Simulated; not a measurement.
Gradients around a point defect in BaTiO3 with Hf replacing Ti

Defect: Hf replacing Ti, neutral cell, 20 atoms; a supercell of BaTiO3 (cubic perovskite type, Pm-3m) built from a refined structure from the COD, with the ions relaxed around the defect (PBE).

Space group Im-3m (No. 229); a = 8.0120 Å.

```
site  Wyckoff  site symmetry       x       y       z
  Ba       8c           .-3m  0.2500  0.2500  0.2500
  Hf       2a           m-3m  0.0000  0.0000  0.0000
  Ti       6b         4/mm.m  0.0000  0.0000  0.5000
  O9      12e           4m.m  0.2573  0.0000  0.0000
 O10      12d          -4m.2  0.2500  0.0000  0.5000
```

One atom of each set is listed; the run and its k-mesh use a cell of 20 atoms with edges of 6.94, 6.94, 6.94 Å.

All values are calculated (DFT, PBE, plane waves and PAW, scalar-relativistic, 420 eV cutoff, Γ-centred 3×3×3 k-points, Fermi–Dirac smearing 0.01 eV), not measured.

V_zz is the principal component of the electric field gradient with the largest magnitude, η = (V_xx − V_yy)/V_zz and C_Q = eQV_zz/h.

Moments used: Q(177Hf) = 3365 mb; Q(17O) = -25.58 mb; Q(137Ba) = 236.0 mb; Q(47Ti) = 302.0 mb.

The last gradient column comes from a run on the pure host: its own cell of 5 atoms at the same lattice, PBE, 8×8×8 k-points, ions relaxed with PBE. Small differences can come from the two k-meshes.

Task: What gradients do the nuclei at and around the defect feel?

Result: The run is not spin-polarised.

| site | atoms alike | distance (Å) | to the next image (Å) | V_zz (10²¹ V/m²) | η | C_Q (MHz) | V_zz (η) in the pure host |
| --- | --- | --- | --- | --- | --- | --- | --- |
| Hf | 1 | 0.00 | 6.94 | 0.00 | – | 0 | Ti 0.00 |
| O9 | 6 | 2.06 | 5.95 | 0.64 | 0.00 | -0.396 | 2.60 (0.00) |
| Ba | 4 | 3.47 | 3.47 | 3.10 | 0.00 | 17.7 | 0.00 |
| Ti | 3 | 4.01 | 4.01 | -3.07 | 0.00 | -22.4 | 0.00 |
| O10 | 6 | 4.48 | 4.48 | 2.54 | 0.00 | -1.57 | 2.60 (0.00) |

Against the pure host, among the host's own atoms, the gradient tensor moves most on Ba at 3.47 Å, by 3.10 along its most changed direction (V_zz from 0.00 to 3.10); on O10, the farthest listed (4.48 Å), it moves by 0.05.

The impurity has 6 O at 2.06 Å.

The defect repeats with the cell of 20 atoms, so it feels its images. Ba, Ti and O10 lie about as near to a second image as to the first, so V_zz and η there (zeros too) aren't those beside a lone defect. The relaxation keeps the site symmetry m-3m of the start, so the impurity can't leave its site; a start off the site could end lower. This high-symmetry form of BaTiO3 is unstable when cold, to polar off-centring of Ti. The symmetry of the cell holds that distortion back, wholly or in part, and it would change the field gradients, the more the larger the distortion. Without spin–orbit coupling the gradients at and beside Hf can be off by some per cent, at some sites by more. The cell keeps the host's lattice, and with the defect in it the PBE pressure is 8 GPa.

The relaxation (4 steps) took 29 s of wall time (29 s of CPU time) and 0.81 GiB at its peak, on 1 thread of Intel Xeon Platinum 8488C (Sapphire Rapids) (x86_64; 4 cores open to the job, memory cap 3.0 GiB, no GPU), a shared host with a load of 0.2 a core.
